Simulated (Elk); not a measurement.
## Where the states of Sb lie

```cif
data_structure
_symmetry_space_group_name_H-M 'P2_1/m'
_symmetry_Int_Tables_number 11
_cell_length_a 3.1646
_cell_length_b 4.3438
_cell_length_c 4.4077
_cell_angle_alpha 90.000
_cell_angle_beta 91.660
_cell_angle_gamma 90.000
_cell_volume 60.57
loop_
_atom_site_label
_atom_site_type_symbol
_atom_site_symmetry_multiplicity
_atom_site_Wyckoff_symbol
_atom_site_fract_x
_atom_site_fract_y
_atom_site_fract_z
_atom_site_occupancy
Sb1 Sb 2 e 0.95665 0.75000 0.76353 1
```

The runs use the primitive cell with vectors (3.165, 0.000, 0.000), (0.000, 4.344, 0.000), (-0.128, 0.000, 4.406) Å, to which the k mesh refers.

Structure from Materials Project entry mp-632286 (possibly hypothetical), not relaxed further.

No spin–orbit coupling, which matters for the heavy atoms here.

Theory: DFT, PBE, all-electron APW+lo, Dirac cores, scalar-relativistic bands (Elk 11.2.3 with local patches).

Numerical set-up: a Γ-centred 10×8×8 k mesh, Fermi–Dirac smearing of 0.0544 eV, R·Kmax = 8 on the mean sphere radius, lmax = 10, no spin polarisation; no run of a second program bears this one out, and levels, gaps and moments can depend on Elk's basis and start.

States per eV and cell, averaged over 0.6 eV, from -5.5 to 3.5 eV, with energies (bin centres) from the Fermi level; empty bins are left out. The partial columns, the largest 4 alone, are parts inside the muffin-tin spheres by angular momentum, or the part between the spheres (interstitial), summed over atoms of an element.

```csv
E (eV),total,Sb p,interstitial,Sb s,Sb d
-5.3,0.10,0.04,0.05,0.01,0.00
-4.8,0.52,0.21,0.28,0.02,0.00
-4.2,0.89,0.38,0.47,0.02,0.01
-3.6,1.33,0.60,0.68,0.03,0.02
-3.0,1.47,0.68,0.72,0.04,0.02
-2.4,1.51,0.71,0.71,0.05,0.03
-1.9,1.52,0.73,0.69,0.07,0.03
-1.3,1.24,0.59,0.54,0.07,0.03
-0.7,0.86,0.41,0.37,0.05,0.03
-0.1,1.19,0.55,0.50,0.09,0.04
0.5,1.07,0.50,0.44,0.08,0.04
1.0,0.77,0.36,0.32,0.05,0.03
1.6,1.09,0.52,0.45,0.07,0.05
2.2,1.31,0.61,0.55,0.08,0.06
2.8,1.47,0.63,0.67,0.06,0.09
3.3,1.76,0.76,0.81,0.05,0.11
```

Q: Which of the resolved shells contributes most within 0.3 eV of the Fermi level?

A: Sb p, with 46 % of all states there; Sb s follows with 8 %.

The Elk run behind this (2 atoms in its input) needed 3.9 min of wall time on one thread (processor not recorded). The command was `OMP_NUM_THREADS=1 elk`.
